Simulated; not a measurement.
# A run on Ge2Pt that went wrong

The input below was meant for crystalline Ge2Pt, with PBE, plane waves and PAW.

```yaml
crystal:
  lattice:
    - [3.058113883, 0.0, 0.0]
    - [0.0, 3.279309869, 0.0]
    - [0.0, 0.0, 1.542021778]
  atoms:
    - { symbol: Ge, position: [0.17, 0.625, 0.0] }
    - { symbol: Ge, position: [0.83, 0.375, 0.0] }
    - { symbol: Ge, position: [0.33, 0.125, 0.5] }
    - { symbol: Ge, position: [0.67, 0.875, 0.5] }
    - { symbol: Pt, position: [0.0, 0.0, 0.0] }
    - { symbol: Pt, position: [0.5, 0.5, 0.5] }
basis:
  ecutwfc: 420
kpoints:
  mp_grid: { grid: [6, 6, 12] }
hamiltonian:
  xc: pbe
scf:
  occupations: { method: gaussian, width: 0.1 }
  max_iter: 75
output:
  forces: true
  stress: true
  eigenvalues: true
```

Command:

```bash
dft run input.yaml --threads 1 --pin off --max-ram 2560MiB --backend cpu --events-out ev --progress --plain --runs-dir out
```

Output, shortened (HF is the Harris–Foulkes energy, dr2 the density residual in eV):

```text
Pseudopotential: Ge, paw, valence charge 14, recommended cutoff 420 eV (normal)
Pseudopotential: Pt, paw, valence charge 18, recommended cutoff 420 eV (normal)
Crystal: 6 atoms, lattice volume = 15.464 Å³
Basis set: ecut = 420 eV, 309 PW (Γ), exchange–correlation on 48×48×24 points (8 copies of the dense FFT grid, shifted against one another)
Bands: 56, of which v1, the nominal top of the filled ones, is band 46 counted from 1 (45 counted from 0)
Symmetry: 8 space group operations
Space group: Pnnm (ITA 58), of the structure as read, at distance tolerance 2.5e-5 Å
k-points: 112 of 432
Initial density: superposition of atomic densities, corrected by the library's trained network
SCF iter   1: HF=-41923.378360 eV  Δρ=3.80e0  dr2=1.56e3
SCF iter   2: HF=-41388.362087 eV  Δρ=1.94e0  dr2=2.76e2
SCF iter   3: HF=-41277.696209 eV  Δρ=3.43e-1  dr2=3.61e0
SCF iter   4: HF=-41278.576244 eV  Δρ=1.27e-1  dr2=1.38e0
   ...
SCF iter   7: HF=-41277.935335 eV  Δρ=1.10e-3  dr2=7.14e-5
SCF iter   8: HF=-41277.935266 eV  Δρ=1.87e-4  dr2=2.72e-6
SCF iter   9: F=-41277.935266 eV  HF=-41277.935266 eV  Δρ=1.99e-5  dr2=1.34e-8
Error: refused after 9 iterations: one_centre_occupation = 2.10e0 (threshold 2.00e0); read on the Pt atom at site 5 (counted from 0), in its partial waves of l = 1. The loop had accepted its state. The figure is how many electrons the atom's PAW partial-wave expansion lays in one spin orbital inside its sphere …
```

Question: Name the fault and the cure.

Answer: The fault is lattice vectors converted from bohr twice. Every length is 0.529 of its true value, so the cell is crushed to 15 % of its volume. The cure is the vectors in angstrom.

Fix (which also takes the iteration limit of the reference run):

```diff
 crystal:
   lattice:
-    - [3.058113883, 0.0, 0.0]
-    - [0.0, 3.279309869, 0.0]
-    - [0.0, 0.0, 1.542021778]
+    - [5.779, 0.0, 0.0]
+    - [0.0, 6.197, 0.0]
+    - [0.0, 0.0, 2.914]
 scf:
-  max_iter: 75
```

The mended run converges, with a pressure of 6.47 GPa, a largest force of 0.350 eV/Å, no gap.

Time of the mended run: 37 s on 1 thread of Intel(R) Xeon(R) Processor @ 2.70GHz, with other jobs on the host, peak memory 0.69 GiB.